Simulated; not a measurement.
A plane-wave DFT run (scalar-relativistic PAW potentials unless the input names others): input and command.

```yaml
crystal:
  lattice:
    - [4.3635170053, 0.0, 0.0]
    - [-2.1817585026, 3.7789165765, 0.0]
    - [0.0, 0.0, 7.344448072]
  atoms:
    - { symbol: Sc, position: [0.0, 0.0, 0.0118118424] }
    - { symbol: Sc, position: [0.0, 0.0, 0.5118118424] }
    - { symbol: Ge, position: [0.3333333333, 0.6666666667, 0.3080436728] }
    - { symbol: Ge, position: [0.6666666667, 0.3333333333, 0.8080436728] }
    - { symbol: Au, position: [0.3333333333, 0.6666666667, 0.6793444848] }
    - { symbol: Au, position: [0.6666666667, 0.3333333333, 0.1793444848] }
basis:
  ecutwfc: 420
kpoints:
  mp_grid: { grid: [9, 9, 6] }
hamiltonian:
  xc: pbesol
scf:
  occupationss: { method: gaussian, width: 0.1 }
  max_iter: 60
output:
  forces: true
  eigenvalues: true
  stress: true
```

```bash
dft run input.yaml --threads 1 --pin off --max-ram 1331MiB --backend cpu --events-out ev --progress --plain --runs-dir out
```

Problem. What will the program do with this input?

Solution. The program refuses it, because of a misspelt key (the key scf.occupations typed as occupationss). With the key spelt rightly it is accepted.

Abridged log:
```
Error: YAML parse error: error: line 20 column 3: unknown field `occupationss`, expected one of max_iter, algorithm, n_extra_bands, self_checks, convergence, lower_state_search, omitted_lower_state_checks, lower_solution_reach, mixing, occupations, eigensolver, initial_density, exx
  --> <input>:20:3
   |
18 |   xc: pbesol
19 | scf:
20 |   occupationss: { method: gaussian, width: 0.1 }
   |   ^ unknown field `occupationss`, expected one of max_iter, algorithm, n_extra_bands, self_checks, convergence, lower_state_search, omitted_lower_state_checks, lower_solution_reach, mixing, occupations, eigensolver, initial_density, exx
21 |   max_iter: 60
22 | output:
   |
```